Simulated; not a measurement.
**AlRu: the effect of functional**

Crystal: AlRu.

```
Ru Al
1.0
     2.95117    0.00000    0.00000
     0.00000    2.95117    0.00000
     0.00000    0.00000    2.95117
Ru Al
1 1
Direct
  0.50000 0.50000 0.50000
  0.00000 0.00000 0.00000
```

The cell isn't the ideal one: volume scaled by 0.96.

Alike in all runs:

| Quantity | Value |
| --- | --- |
| Program | unnamed code |
| Task | single point |
| Potentials or basis | all-electron LAPW, scalar-relativistic |
| Cutoff | 249 eV (chosen from the basis error) |
| Basis error allowed | 0.001 eV/atom |
| k mesh | 9 × 9 × 9 |
| Occupations | fermi-dirac, width 0.05 eV |
| Spin | no spin polarisation |

```tsv
functional	pressure (GPa)
LDA	?
PBEsol	5.8
r2SCAN	7.6
```

Question: What does the run with functional LDA give?

Answer: Pressure 0.6 GPa.

Cost: 3 timed runs behind this (inputs of 2 atoms) took 13 to 19 s of wall time each, on one thread of Intel Xeon at 2.5 GHz (Skylake/Cascade Lake). The hosts were shared with other jobs. The program was a development build.
